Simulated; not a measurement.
A first try at a frozen displacement of one atom of CaB₂, space group P6/mmm, using the Python package of the program (0.2.0).

`cab2_push.py`
```python
"""Frozen displacement of one atom in CaB2."""

from dataclasses import dataclass

import dft as az
import numpy as np


@dataclass(frozen=True)
class RunConfig:
    functional: str = "PBEsol"
    ecut: int = 510
    kmesh: tuple[int, ...] = (8, 8, 5)
    filling: str = "fixed"
    max_scf: int = 70


opts = RunConfig()


def main() -> None:
    vectors = np.array([
        [3.22643, 0.0, 0.0],
        [-1.613215, 2.794171, 0.0],
        [0.0, 0.0, 4.067392],
    ])
    xtal = (
        az.Lattice.of(vectors)
        .atom("Ca", (0.0, 0.0, 0.0))
        .atom("B", (1 / 3, 2 / 3, 0.5))
        .atom("B", (2 / 3, 1 / 3, 0.5))
    )

    inverse = np.linalg.inv(np.array(xtal.lattice.vectors))
    home = np.array(xtal.sites[0].position)
    values = np.linspace(-0.1, 0.1, 5)
    energies, pulls = [], []
    for shift in values:
        moved = xtal.move(0, to=home + shift * inverse[0])
        calc = (
            moved.calculation()
            .functional(opts.functional)
            .basis(opts.ecut)
            .kpoints(*opts.kmesh)
            .occupations(opts.filling)
            .scf(max_iterations=opts.max_scf)
            .forces()
        )
        data = calc.run(threads=1, pin="off").report
        energies.append(data["free_energy_ev"])
        pulls.append(data["forces_ev_ang"][0][0])

    # the force is minus the slope of the free energy
    print("shift (A)   dE (eV)   force along x (eV/A)")
    for shift, e, f in zip(values, energies, pulls):
        print(f"{shift:8.3f} {e - energies[2]:10.5f} {f:12.4f}")
    print(f"stiffness from energies {2 * np.polyfit(values, energies, 2)[0]:.3f}, from forces {-np.polyfit(values, pulls, 1)[0]:.3f} eV/A^2")


if __name__ == "__main__":
    main()
```

```console
$ python cab2_push.py
RunWarning: iter 1: σ=0 fill of 8 bands saw a band overlap (occupied 10.1014 eV > unoccupied 8.5684 eV) — on an unconverged iterate often a transient of an unconverged empty band; one that stands at the close is told there (band_overlap_at_count); if the run fails to converge, the spectrum is likely genuinely metallic at σ=0 — use a smearing of finite width or the tetrahedron method (which not every kind of run takes: see the entry of scf.occupations.method in the input reference), with at least one empty band (raise scf.n_extra_bands, or leave it out; where the count is already the smallest k-point's plane-wave count, raise basis.ecutwfc first)
RunWarning: the bands overlap at the fill by count (8 filled at each k-point of a channel): the highest filled level, 10.292250 eV at k-index 2, stands 1.8153 eV over the lowest empty one, 8.476956 eV at k-index 14, so that a fill of the lowest levels lies lower and no gap is reported. A metal, or a carrier in a host's bands, wants a smearing of finite width or the tetrahedron method (`scf.occupations.method`). A defect's level that its images broaden is meant whole, and this fill is then the right one; a shifted mesh or single k-points narrow the overlap
Traceback (most recent call last):
  File "cab2_push.py", line 61, in <module>
    main()
    ~~~~^^
  File "cab2_push.py", line 49, in main
    data = calc.run(threads=1, pin="off").report
           ~~~~~~~~^^^^^^^^^^^^^^^^^^^^^^
  ...
dft.NonConvergedError: did not converge after 70 iterations: dr2 = 2.12e-5 (threshold 1.00e-7), under the density mixer `msr1`, which `scf.mixing.algorithm: auto` chose by the deck's other keys (type `scf.mixing.algorithm: msr1` to keep it); at k-index 0, counted from 0 in this SCF's own list of k-points, the highest band that the last eigensolve's fill by count filled, 9.751132 eV, and the lowest that it left empty, 9.751305 eV, lay 1.728e-4 eV apart, the closest at any k-point: where those lie closer than the levels still move from one iteration to the next, and no symmetry of the run holds them equal, such a fill need not settle, and opposed starting moments at zero total moment, or else a narrow smearing, may settle it (`scf.occupations.method`, Limitations, in the input reference); raise `scf.max_iter`, which need not help a stalled SCF, or adjust the mixing (`scf.mixing`) or, under a smearing, its width (`scf.occupations.width`, in either direction: another width is another result); this SCF holds its density and magnetisation to the symmetry operations that it keeps, and cannot end on a state that breaks one of them: if the state sought breaks one, re-run with [...]
```
(Warnings from the package without file and line, shortened, repeats left out; library frames cut from the traceback.)

Why does it end like this?

The fault: fixed occupations, though the bands overlap at this level of theory. Mended:

```diff
--- before
+++ after
@@ -13,3 +13,4 @@
     kmesh: tuple[int, ...] = (8, 8, 5)
-    filling: str = "fixed"
+    filling: str = "gaussian"
+    sigma: float = 0.15
     max_scf: int = 70
@@ -44,3 +45,3 @@
             .kpoints(*opts.kmesh)
-            .occupations(opts.filling)
+            .occupations(opts.filling, width=opts.sigma)
             .scf(max_iterations=opts.max_scf)
```

After the fix:

```console
$ python cab2_push.py
shift (A)   dE (eV)   force along x (eV/A)
  -0.100    0.01937       0.3883
  -0.050    0.00483       0.1934
   0.000    0.00000       0.0000
   0.050    0.00483      -0.1934
   0.100    0.01937      -0.3883
stiffness from energies 3.874, from forces 3.880 eV/A^2
```

For a metal this k-point mesh is coarse: on a finer one energies can move by several to tens of meV an atom and pressures by half a GPa or more, differences at one mesh by less. In a metal a curvature from energy changes of a few meV or less hangs on mesh and smearing, in size and even in sign. The structure comes from a database of computed cells and needn't be a stable or known phase. All periodic images of the atom move with it, so the curvature is one diagonal element of the zone-centre force constants and no normal mode; a positive value doesn't exclude soft modes in which several atoms move. Timing: 11 s on 1 thread of AMD EPYC 7R13 Processor (Zen 3) (shared host), peak memory 0.42 GiB.

(Lines on the test bed's own set-up are left out of the output.)
